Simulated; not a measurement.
# MoSeS in the unnamed code: a series of runs

The runs below take MoSeS through band structure, with HSE06, PBE0.

Program: the unnamed code. These are calculated values, not measurements. Logs are shortened: lines on timing, memory, paths and dates and some standing lists are left out, and cuts for length are marked.

## Step 1: The structure

The cell holds a slab with vacuum, 6 atoms: a = 3.250 Å, b = 3.250 Å, c = 22.182 Å, α = 90.00°, β = 90.00°, γ = 120.00°.

## Step 2: Band structure, HSE06

Contents of input:

```
crystal:
  lattice:
    - [3.2498074647, 0.0, 0.0]
    - [-1.6249037323, 2.8144158218, 0.0]
    - [0.0, 0.0, 22.1820353282]
  atoms:
    - { symbol: Mo, position: [0.6666666667, 0.3333333333, 0.4502804] }
    - { symbol: Mo, position: [0.3333333333, 0.6666666667, 0.15159088] }
    - { symbol: Se, position: [0.3333333333, 0.6666666667, 0.3745676] }
    - { symbol: Se, position: [0.3333333333, 0.6666666667, 0.52593652] }
    - { symbol: S, position: [0.6666666667, 0.3333333333, 0.22068462] }
    - { symbol: S, position: [0.6666666667, 0.3333333333, 0.08254398] }
hamiltonian:
  xc: hse06
  pseudopotentials: { kind: paw }
kpoints:
  mp_grid: { grid: [6, 6, 2] }
  band_path:
    path:
      - [[0.0, 0.0, 0.0], [0.5, 0.0, 0.0], [0.3333333333, 0.3333333333, 0.0], [0.0, 0.0, 0.0], [0.0, 0.0, 0.5], [0.5, 0.0, 0.5], [0.3333333333, 0.3333333333, 0.5], [0.0, 0.0, 0.5]]
      - [[0.5, 0.0, 0.5], [0.5, 0.0, 0.0]]
      - [[0.3333333333, 0.3333333333, 0.0], [0.3333333333, 0.3333333333, 0.5]]
    npoints: 4
scf:
  occupations: { method: fermi_dirac, width: 0.05 }
  n_extra_bands: 15
output:
  forces: true
  stress: true
  eigenvalues: true
  fatbands: false
```

Potentials or basis: unnamed-code PAW.

The program printed:

```text
Warning: output.stress: scf.convergence.dr2_threshold = 1e-7 eV (the SCF's general default) is looser than the 6e-10 eV advised for a printed stress (1e-10 eV for each atom of the cell: 6). What an SCF threshold leaves in a stress goes as its square root, and in the free energy as the threshold itself, and one threshold admits the most on a small cell: of the crystals measured, under no hybrid functional and no lock of the moments, on runs that ended without the residual-converged pass, on stresses that held no estimate of that error, the worst erred by over 100 MPa in a component at 1e-7 eV an atom and by under 5 at 1e-10. Set scf.convergence.dr2_threshold to 6e-10 eV or tighter. The threshold is an SCF's pass mark: one that does not reach it within its budget of iterations ends unconverged, or closes short of it on a stop that the run arms, and scf.convergence.dr2_threshold's page says what that costs each kind of run
Warning: output.stress: scf.exx.energy_threshold = 1e-6 eV is looser than the 6e-8 eV advised for a stress under a hybrid functional (1e-8 eV for each atom of the cell: 6). Every SCF of the exchange loop can meet its threshold on dr2 while the loop round them stops early: no threshold on dr2 bounds what that leaves in the stress. Set scf.exx.energy_threshold to 6e-8 eV or tighter. The threshold is the loop's pass mark: a loop that does not reach it within its budget of cycles ends unconverged, and scf.exx.energy_threshold's page has the law
scf.n_extra_bands = 15 over 36 filled bands (N_el = 72.0): the run solves 51 bands
GPUs: using 1 of 1 available (devices: 1).
Engine: dft, x86_64-unknown-linux-gnu
Pseudopotentials: kind: paw
Pseudopotential: Mo, paw, valence charge 14, recommended cutoff 420 eV (normal), Mo.paw
Pseudopotential: Se, paw, valence charge 16, recommended cutoff 420 eV (normal), Se.paw
Pseudopotential: S, paw, valence charge 6, recommended cutoff 420 eV (normal), S.paw
Functional definition: HSE06
  parameter a = 0.25
  parameter omega = 0.11/bohr
  exchange = pbe_x - a*pbe_x_sr(omega) + a*exact_x_sr(omega)
  correlation = pbe_c
device memory: the entry about to start is reckoned to put 2.4 GiB on a device that reports 31.1 GiB free (of which the cap on the GPU budget leaves the run 18.0 GiB)
GPU FFT provider: cuFFT
GPU libraries: cuBLAS 13.8.2, cuFFT 12.4.0, cuSOLVER 12.3.4
Crystal: 6 atoms, lattice volume = 202.884 Å³
Basis set: ecut = 420 eV, 4035 PW (Γ), exchange–correlation on 48×48×300 points (8 copies of the dense FFT grid, shifted against one another)
Bands: 51, of which v1, the nominal top of the filled ones, is band 36 counted from 1 (35 counted from 0)
Symmetry: 6 space group operations
Space group: P3m1 (ITA 156), of the structure as read, at distance tolerance 5.9e-5 Å
k-points: 14 of 72 (time reversal used)
Non-local potential: Mo, projectors of the file, l = 0: 3, l = 1: 2, l = 2: 2, l = 3: 1
Non-local potential: Se, projectors of the file, l = 0: 2, l = 1: 2, l = 2: 3, l = 3: 1
Non-local potential: S, projectors of the file, l = 0: 2, l = 1: 2, l = 2: 2
PAW form: soft (Blöchl's): semilocal exchange-correlation on the pseudo side does not see the compensation charge
PAW frozen core: Mo, regenerated for the run's functional, and the local potential with it (the file was generated under x = pbe(κ = 0.804, μ = 0.2195149727645171), c = pbe(β = 0.06672455060314922))
PAW frozen core: Se, regenerated for the run's functional, and the local potential with it (the file was generated under x = pbe(κ = 0.804, μ = 0.2195149727645171), c = pbe(β = 0.06672455060314922))
PAW frozen core: S, regenerated for the run's functional, and the local potential with it (the file was generated under x = pbe(κ = 0.804, μ = 0.2195149727645171), c = pbe(β = 0.06672455060314922))
PAW one-centre angular grid: Mo, 590 points (default); XC on 64 Gauss nodes
PAW one-centre angular grid: Se, 590 points (default); XC on 64 Gauss nodes
PAW one-centre angular grid: S, 110 points (default); XC on 64 Gauss nodes
Initial density: superposition of atomic densities (neutral atoms: chi_scale 0, normalization atom), corrected by the library's trained network
Initial wavefunctions: pseudopotential atomic-orbital guess
GPU buffer pool allocated for 86400 grid points (all kernels)
GPU transforms: local potential and band sums: pruned to the plane-wave sphere, on 24×24×150
Functional: x = pbe(κ = 0.804, μ = 0.2195149727645171), c = pbe(β = 0.06672455060314922), warm-up for x = pbe(κ = 0.804, μ = 0.2195149727645171) + 0.25 (exact − pbe) at short range (hse, ω = 0.20786987370883472 Å⁻¹), c = pbe(β = 0.06672455060314922); HSE06 as pw.x's `hse` composes it (authors' and Libxc's form: `xc: wpbeh`)
SCF iter   1: F=—  HF=-22658.946240 eV  |F-HF|=—  |Δ(HF+E_count)|=         —  Δρ=4.29e-3  dr2=7.57e-2  ethr=1.77e-3  ⟨swp⟩=15.2  Hψ=3466  notcnv=1
preconditioner: auto → none  [insulator: Δε(μ)=0.813 eV  Ē_g=10.145 eV  σ=0.050 eV  W_gap=1.00  n_scr=34 (ndim 8)  ℏωp=15.6 eV  f_vac=0.423  D(μ)=0.00/eV (n_scr^D=0)]
SCF iter   2: F=—  HF=-22659.061859 eV  |F-HF|=—  |Δ(HF+E_count)|=   1.16e-1  Δρ=7.16e-3  dr2=1.28e0  ethr=1.05e-4  ⟨swp⟩=7.5  Hψ=2227  notcnv=0  defer=6
SCF iter   3: F=—  HF=-22658.952656 eV  |F-HF|=—  |Δ(HF+E_count)|=   1.09e-1  Δρ=2.08e-3  dr2=3.05e-2  ethr=1.05e-4  ⟨swp⟩=7.4  Hψ=2105  notcnv=0  defer=7
[... 56 lines left out ...]
Frozen-core exchange: fock
SCF iter   1: F=—  HF=-22666.889093 eV  |F-HF|=—  |Δ(HF+E_count)|=         —  Δρ=1.63e-6  dr2=2.66e-9  ethr=3.06e-10  ⟨swp⟩=12.4  Hψ=1822  notcnv=0
preconditioner: auto → none  [insulator: Δε(μ)=1.034 eV  Ē_g=11.546 eV  σ=0.050 eV  W_gap=1.00  n_scr=34 (ndim 8)  ℏωp=15.6 eV  f_vac=0.424  D(μ)=0.00/eV (n_scr^D=0)]
SCF iter   2: F=—  HF=-22666.889093 eV  |F-HF|=—  |Δ(HF+E_count)|=   1.21e-9  Δρ=1.06e-6  dr2=1.16e-8  ethr=3.58e-12  ⟨swp⟩=4.9  Hψ=1730  notcnv=0  defer=6
SCF iter   3: F=—  HF=-22666.889093 eV  |F-HF|=—  |Δ(HF+E_count)|=  1.96e-10  Δρ=8.23e-7  dr2=8.35e-9  ethr=3.58e-12  ⟨swp⟩=4.4  Hψ=1382  notcnv=0  defer=6
SCF iter   4: F=—  HF=-22666.889093 eV  |F-HF|=—  |Δ(HF+E_count)|=  8.48e-10  Δρ=4.64e-7  dr2=1.26e-9  ethr=3.58e-12  ⟨swp⟩=3.7  Hψ=1291  notcnv=0  defer=5
SCF iter   5: F=-22666.889093 eV  HF=-22666.889093 eV  |F-HF|=1.09e-10  |Δ(HF+E_count)|=  2.11e-10  Δρ=1.38e-7  dr2=8.80e-11  ethr=1.72e-12  ⟨swp⟩=3.1  Hψ=1240  notcnv=0  defer=5
SCF 4 converged in 5 iterations: F = -22666.889093 eV  dr2 = 8.80e-11
  Residual-converged pass: ⟨swp⟩=3.3  Hψ=1402  notcnv=0  max |occ|·‖R‖ = 3.7e-7 eV (tolerance 3.9e-7 eV)  dr2=8.49e-11  dr2_onsite=2.43e-12  max |Δocc| = 2.6e-15
hybrid outer 3: dexx = +9.534e-10 eV, tail = 2.05e-10 eV, Δε = 1.07e-4 eV (about 1.01e-5 eV left of the loop's levels), ΔF = 1.36e-4 eV/Å (tail 2.97e-4)
device memory: the entry about to start is reckoned to put 1.7 GiB on a device that reports 46.5 GiB free (of which the cap on the GPU budget leaves the run 18.0 GiB)
NSCF: frozen V_eff on 39 k-points, pencils in batches of 32, up to order 228
hybrid SCF converged: 3 outer / 25 inner (+7 warm-up), last move |dexx| = 9.53e-10 eV, tail = 2.05e-10 eV
Stability not checked: this state was not tested for a lower state beside it, because the functional holds exact exchange (a hybrid, or Hartree-Fock), whose exchange loop this test does not read (fock_operator; see scf.lower_state_search)
Free energy (F): -22666.889093 eV
Frozen-core exchange: fock
Harris-Foulkes:  -22666.889093 eV  (|F-HF|=1.09e-10)
Internal energy: -22666.889089 eV  (E = F + TS)
E sigma→0 (E₀):  -22666.889091 eV
Entropy (-TS):   -0.000004 eV (-0.001 meV/atom)
Fermi energy:    4.330677 eV
--- Per-component energies (eV) ---
  E_band       = -1683.290662
  E_kinetic    = 1328.566741
  E_local      = -50047.969478  (includes V_loc(G=0)·N_el)
  E_nonlocal   = -854.033448
  E_hartree    = 24371.094077
  E_xc         = -617.996630
  E_vxc        = -662.445077  (∫ρ·V_xc dr)
  E_exx        = -242.660582  (= α·E_x^exact, valence–valence)
  E_paw        = -11337.452129  (= ΣΔE_a)
  E_vpaw       = 295.723414  (= ΣTr[D̂ρ^β])
  E_aug_tail   = -0.001111  (compensation charges beyond the density's cutoff)
  E_ewald      = 14736.770615
  E_core_change = -3.207146  (= ΣΔE_core)
  E_smearing   = -0.000004  (= −TS)
  E_closure    = 0.000000  (closes the sum)
  Σ components = -22666.889093   (vs F -22666.889093, Δ=3.64e-12)
--- Forces (eV/Å), atoms counted from 1 ---
  atom   1  Mo     0.00000000    -0.00000000    -0.00126038
  atom   2  Mo    -0.00000000    -0.00000000    -0.00443315
  atom   3  Se    -0.00000000     0.00000000     0.36272438
  atom   4  Se    -0.00000000    -0.00000000    -0.31553677
  atom   5  S      0.00000000    -0.00000000    -0.33397214
  atom   6  S      0.00000000    -0.00000000     0.29247158
  max |Σ_I F_I| component: 6.47e-6 eV/Å
--- Stress (GPa, compression-positive) ---
       -2.141725      -0.000000       0.000000
       -0.000000      -2.141725      -0.000000
        0.000000      -0.000000      -1.417704
  P = ⅓ Tr σ = -1.9004 GPa (-19.004 kbar)
--- Band table (eV; the first three rows and the last of 14) ---
  k-point 0: bands = ["-61.9039", "-60.9911", "-47.5112", "-47.5112", "-47.5085", "-47.5085", "-47.4637", "-47.4637", "-47.4590", "-47.4590", "-47.4463", "-47.4406", "-34.5871", "-34.4219", "-34.4219", "-33.7730", "-33.4997", "-33.4997", "-12.5086", "-12.0772", "-11.0288", "-10.8901", "-3.2355", "-2.4550", "-0.1650", "-0.1650", "0.8792", "1.1518", "1.1518", "1.3821", "1.3821", "1.8077", "2.6240", "2.6240", "3.1117", "3.6192", "6.3818", "6.3818", "6.6977", "6.6977", "7.5114", "7.5114", "7.7534", "7.7534", "9.0071", "9.3484", "9.7676", "10.6608", "11.1842", "12.7118", "12.8579"]
  k-point 1: bands = ["-61.9039", "-60.9911", "-47.5112", "-47.5112", "-47.5085", "-47.5085", "-47.4637", "-47.4637", "-47.4590", "-47.4590", "-47.4463", "-47.4406", "-34.5871", "-34.4219", "-34.4219", "-33.7730", "-33.4997", "-33.4997", "-12.5086", "-12.0772", "-11.0288", "-10.8901", "-3.2355", "-2.4550", "-0.1650", "-0.1650", "0.8792", "1.1518", "1.1518", "1.3821", "1.3821", "1.8077", "2.6240", "2.6240", "3.1117", "3.6192", "6.3818", "6.3818", "6.6977", "6.6977", "7.5114", "7.5114", "7.7534", "7.7534", "9.0226", "9.3083", "9.7972", "10.6825", "11.1519", "12.6558", "12.7463"]
  k-point 2: bands = ["-61.8952", "-60.9825", "-47.5112", "-47.5099", "-47.5084", "-47.5071", "-47.4641", "-47.4639", "-47.4595", "-47.4592", "-47.4456", "-47.4399", "-34.5688", "-34.5176", "-34.4439", "-33.7532", "-33.5946", "-33.5215", "-12.1082", "-11.6395", "-10.8569", "-10.6723", "-2.8069", "-1.9584", "-0.9234", "-0.2057", "0.2609", "0.4008", "0.5800", "0.6241", "1.8102", "1.8253", "1.9909", "2.5686", "2.8540", "3.1828", "6.0693", "6.2266", "6.2708", "6.5918", "6.9713", "7.0338", "7.1782", "8.0493", "9.5811", "9.9480", "11.1766", "11.5635", "12.3491", "13.2214", "13.4301"]
  k-point 13: bands = ["-61.8643", "-60.9521", "-47.5084", "-47.5077", "-47.5054", "-47.5050", "-47.4656", "-47.4648", "-47.4608", "-47.4599", "-47.4433", "-47.4375", "-34.6972", "-34.6677", "-34.5040", "-33.7705", "-33.7445", "-33.6829", "-10.3912", "-10.1752", "-9.5767", "-9.5531", "-2.8618", "-2.0476", "-2.0418", "-1.5254", "-1.4103", "-1.0651", "-0.7878", "-0.2350", "0.0060", "0.2769", "0.7351", "1.2062", "2.9892", "3.8136", "4.8472", "5.9540", "6.8120", "7.2037", "7.2246", "7.7295", "8.6050", "9.3205", "10.7446", "11.5496", "11.5668", "11.7539", "13.5712", "13.5878", "14.7639"]
```

It took 3.2 min on 1 × NVIDIA H100 80GB HBM3 with 2 threads of AMD EPYC 7R13 (Zen 3), shared host; peak memory 4.1 GiB.

What came out:

```yaml
Free_energy: -22666.8891 eV
Largest_force: 0.363 eV/Å
Band_gap_on_the_k_mesh: 1.03 eV, direct
Band_gap_along_the_path: 1.03 eV, direct
```

Forces on the atoms (eV/Å):
```
Mo   0.000  0.000 -0.001
Mo   0.000  0.000 -0.004
Se   0.000  0.000  0.363
Se   0.000  0.000 -0.316
S    0.000  0.000 -0.334
S    0.000  0.000  0.292
```

Levels at the corners of the path, in eV from the valence-band top:
| point | band 34 | band 35 | band 36 | band 37 | band 38 | band 39 |
| --- | --- | --- | --- | --- | --- | --- |
| Γ | -1.19 | -0.70 | -0.19 | 2.57 | 2.57 | 2.88 |
| M | -1.50 | -0.94 | -0.68 | 1.87 | 2.42 | 2.66 |
| K | -2.61 | -0.82 | 0.00 | 1.03 | 2.14 | 3.00 |
| Γ | -1.19 | -0.70 | -0.19 | 2.57 | 2.57 | 2.88 |
| A | -1.19 | -0.70 | -0.19 | 2.57 | 2.57 | 2.88 |
| L | -1.50 | -0.94 | -0.68 | 1.87 | 2.42 | 2.66 |
| H | -2.61 | -0.82 | 0.00 | 1.03 | 2.14 | 3.00 |
| A | -1.19 | -0.70 | -0.19 | 2.57 | 2.57 | 2.88 |
| L | -1.50 | -0.94 | -0.68 | 1.87 | 2.42 | 2.66 |
| M | -1.50 | -0.94 | -0.68 | 1.87 | 2.42 | 2.66 |
| K | -2.61 | -0.82 | 0.00 | 1.03 | 2.14 | 3.00 |
| H | -2.61 | -0.82 | 0.00 | 1.03 | 2.14 | 3.00 |

Caveat: the PAW data sets come from PBE, with cores solved anew for the run's functional, which leaves a small shift of forces and pressure; the thresholds are loose for stress.

## Step 3: Band structure, PBE0

Edit input of step 2 so:

```diff
@@ -13,3 +13,3 @@
 hamiltonian:
-  xc: hse06
+  xc: pbe0
   pseudopotentials: { kind: paw }
```

Potentials or basis: unnamed-code PAW.

Run time: 2.7 min. Hardware: 1 × NVIDIA H100 80GB HBM3 with 2 threads of AMD EPYC 7R13 (Zen 3), shared host; peak memory 4.1 GiB.

Results (log left out):

* Free energy: -22666.3316 eV
* Largest force: 0.355 eV/Å
* Band gap on the k mesh: 1.68 eV, direct
* Band gap along the path: 1.68 eV, direct

Forces in eV/Å, atoms in the order of the input:
```
Mo   0.000  0.000 -0.001
Mo   0.000  0.000 -0.003
Se   0.000  0.000  0.355
Se   0.000  0.000 -0.311
S    0.000  0.000 -0.325
S    0.000  0.000  0.285
```

Stress tensor (GPa, compression positive):
```
-2.20  0.00  0.00
 0.00 -2.20  0.00
 0.00  0.00 -1.40
```

Levels at the corners of the path, in eV from the valence-band top:
```csv
point,band 32,band 33,band 34,band 35,band 36,band 37,band 38,band 39,band 40,band 41
Γ,-2.05,-1.20,-1.20,-0.73,-0.20,3.26,3.26,3.58,3.58,4.40
M,-2.42,-2.23,-1.53,-0.96,-0.69,2.55,3.12,3.36,3.80,4.54
K,-3.59,-3.13,-2.65,-0.83,0.00,1.68,2.81,3.69,4.09,4.13
Γ,-2.05,-1.20,-1.20,-0.73,-0.20,3.26,3.26,3.58,3.58,4.40
A,-2.05,-1.20,-1.20,-0.73,-0.20,3.26,3.26,3.58,3.58,4.40
L,-2.42,-2.23,-1.53,-0.96,-0.69,2.55,3.12,3.36,3.80,4.54
H,-3.59,-3.13,-2.65,-0.83,0.00,1.68,2.81,3.69,4.09,4.13
A,-2.05,-1.20,-1.20,-0.73,-0.20,3.26,3.26,3.58,3.58,4.40
L,-2.42,-2.23,-1.53,-0.96,-0.69,2.55,3.12,3.36,3.80,4.54
M,-2.42,-2.23,-1.53,-0.96,-0.69,2.55,3.12,3.36,3.80,4.54
K,-3.59,-3.13,-2.65,-0.83,0.00,1.68,2.81,3.69,4.09,4.13
H,-3.59,-3.13,-2.65,-0.83,0.00,1.68,2.81,3.69,4.09,4.13
```

Caveat: the PAW data sets come from PBE, with cores solved anew for the run's functional, which leaves a small shift of forces and pressure; the thresholds are loose for stress.
